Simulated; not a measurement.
Theory: DFT PBE, scalar-relativistic, plane waves, PAW. Settings: cutoff 420 eV, Γ-centred meshes spaced at most about 0.3 Å⁻¹, and about 0.25 Å⁻¹ or finer for metals (2π included), Gaussian smearing. No spin polarisation.

These are static total energies at zero pressure.

Compare these two cells of ZrTiN2, each relaxed at this level.

A.

```
Zr Ti N
1.0
     3.38576    0.00000    0.00000
     0.00000    6.78440    0.00000
     0.00000    0.00000    4.76612
Zr Ti N
2 2 4
Direct
  0.00000 0.63327 0.37861
  0.50000 0.36673 0.87861
  0.00000 0.11985 0.37351
  0.50000 0.88015 0.87351
  0.00000 0.89051 0.64029
  0.50000 0.63732 0.10761
  0.50000 0.10949 0.14029
  0.00000 0.36268 0.60761
```

B.

```
Zr Ti N
1.0
     1.56941    0.90610    5.09744
    -1.56941    0.90610    5.09744
     0.00000   -1.81220    5.09744
Zr Ti N
1 1 2
Direct
  0.50000 0.50000 0.50000
  0.00000 0.00000 0.00000
  0.74456 0.74456 0.74456
  0.25544 0.25544 0.25544
```

Question: Which is lower in energy, and by how much?

Answer: B is lower, by 294 meV/atom. A has Zr and Ti ordered on zinc blende sites, space group Pmn2_1 (No. 31), 13.7 Å³/atom and no gap on its mesh; B has Zr and Ti ordered on rock salt sites, space group R-3m (No. 166), 10.9 Å³/atom and no gap. Counting N atoms around Ti and Zr (those within 1.25 times the shortest such distance or 1.15 times the sum of covalent radii), A has Zr 4, Ti 4 and B has Zr 6, Ti 6. The denser one is the lower, and pressure would at first widen the difference. Origin: A, invented, then shaken at random and relaxed again; B, reached from a Materials Project cell.

Cells relaxed within their symmetry can be saddle points.
